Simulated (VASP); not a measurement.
A run of VASP 6.6.1:

The input INCAR:

```
PREC = Accurate ; ENCUT = 520
EDIFF = 1E-7 ; ISMEAR = 0
SIGMA = 0.05 ; LREAL = F
LASPH = T ; NELM = 60
ALGO = Normal ; ISIF = 2
LWAVE = F ; LCHARG = F
GGA = PS
```

KPOINTS

```
Automatic mesh
0
Gamma
  6 6 5
```

File POSCAR:

```
SiO2
1.0
    4.9165578074      0.0000000000      0.0000000000
   -2.4582789037      4.2578639604      0.0000000000
    0.0000000000      0.0000000000      5.4316252501
Si O
3 6
Direct
    0.4687982300      0.0000000000      0.6666666667
    0.5312017700      0.5312017700      0.0000000000
    0.0000000000      0.4687982300      0.3333333333
    0.7314397900      0.1445383600      0.4521804000
    0.8554616400      0.5869014300      0.1188470667
    0.4130985700      0.2685602100      0.7855137333
    0.2685602100      0.4130985700      0.2144862667
    0.5869014300      0.8554616400      0.8811529333
    0.1445383600      0.7314397900      0.5478196000
```

Potentials or basis: VASP PAW PBE potentials, release 64 (Si, O).

Run with:

```sh
$ cat potpaw_PBE.64/Si/POTCAR potpaw_PBE.64/O/POTCAR > POTCAR
$ mpirun -np 1 vasp_std > vasp.out
```

Hardware: 1 thread of Intel(R) Xeon(R) Platinum 8488C (Sapphire Rapids), with other jobs on the host.

Problem. Estimate the wall time of this run.

Solution. It took 55 s on 1 thread of Intel(R) Xeon(R) Platinum 8488C (Sapphire Rapids), on a shared host, peak memory 0.25 GiB. Counts: scf iterations 15, k points 27.
